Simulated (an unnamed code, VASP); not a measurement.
## GaAs in VASP and in the unnamed code

The input INCAR:

```
  ALGO = Normal
  EDIFF = 1E-7
  EDIFFG = -0.02
  ENCUT = 580
  GGA = PE
  IBRION = 2
  ISIF = 3
  ISMEAR = -1
  LASPH = T
  LCHARG = F
  LREAL = F
  LWAVE = F
  NELM = 80
  NSW = 40
  PREC = Accurate
  SIGMA = 0.05
```

KPOINTS

```
k-points
0
Gamma
  8 8 4
```

The input POSCAR:

```
GaAs
1.0
    3.9935904432      0.0000000000      0.0000000000
   -1.9967952216      3.4585507761      0.0000000000
    0.0000000000      0.0000000000      6.5861091900
As Ga
2 2
Direct
    0.6666666667      0.3333333333      0.8740159000
    0.3333333333      0.6666666667      0.3740159000
    0.6666666667      0.3333333333      0.4999841000
    0.3333333333      0.6666666667      0.9999841000
```

File input.yaml:

```yaml
crystal:
  lattice:
    - [3.9935904432, 0.0, 0.0]
    - [-1.9967952216, 3.4585507761, 0.0]
    - [0.0, 0.0, 6.58610919]
  atoms:
    - { symbol: As, position: [0.6666666667, 0.3333333333, 0.8740159] }
    - { symbol: As, position: [0.3333333333, 0.6666666667, 0.3740159] }
    - { symbol: Ga, position: [0.6666666667, 0.3333333333, 0.4999841] }
    - { symbol: Ga, position: [0.3333333333, 0.6666666667, 0.9999841] }
hamiltonian:
  xc: pbe
  pseudopotentials: { kind: paw }
kpoints:
  mp_grid: { grid: [8, 8, 4] }
scf:
  occupations: { method: fermi_dirac, width: 0.05 }
output:
  forces: true
  stress: true
  write_density: true
  write_potential: true
  elf: true
  volumetric_format: npy
relax:
  f_tol: 0.01
  max_steps: 40
  cell: { stress_tol: 0.05 }
```

Measurements of this composition are mostly on another form, of space group No. 216.

Alike in both runs: task relaxation of cell and atoms; functional PBE; k mesh 8 × 8 × 4; occupations fermi-dirac, width 0.05 eV; no spin polarisation.

|  | VASP | unnamed code |
| --- | --- | --- |
| version | VASP 6.6.1 | unnamed code |
| potentials or method | VASP PAW PBE potentials, release 54 (As, Ga) | unnamed-code PAW |
| plane-wave cutoff (eV) | 580 | 420 |
| valence electrons in the cell | 16 | 56 |

VASP gave:

| Quantity | Value |
| --- | --- |
| gap on the k mesh at the Fermi level, each at its own relaxed structure (eV) | 0.16 |
| relaxed volume (Å³/atom) | 23.90 |
| relaxed cell length with the largest relative difference (Å) | 6.693 |
| energy change over the relaxation (meV/atom) | -12 |

Which values does the unnamed code return?

gap on the k mesh at the Fermi level, each at its own relaxed structure (eV): 0.18; relaxed volume (Å³/atom): 23.69; relaxed cell length with the largest relative difference (Å): 6.672; energy change over the relaxation (meV/atom): -8.

The two sets of potentials don't hold the same shells in valence.

Caveats: the plane-wave basis is chosen anew once the cell has moved, so the energies of steps on either side of that aren't comparable (unnamed code).

Time and hardware:

- unnamed code: 35 s of wall time on 2 threads of an Intel Xeon at 2.5 GHz (Skylake/Cascade Lake), started by `dft run input.yaml --threads 2 --pin off --max-ram 5632MiB --backend cpu --events-out ev --progress --plain --runs-dir out`.

Each run was timed once on a shared host, so it is rough. The unnamed code's time covers its whole relaxation, of 4 steps. The unnamed code was a development build.
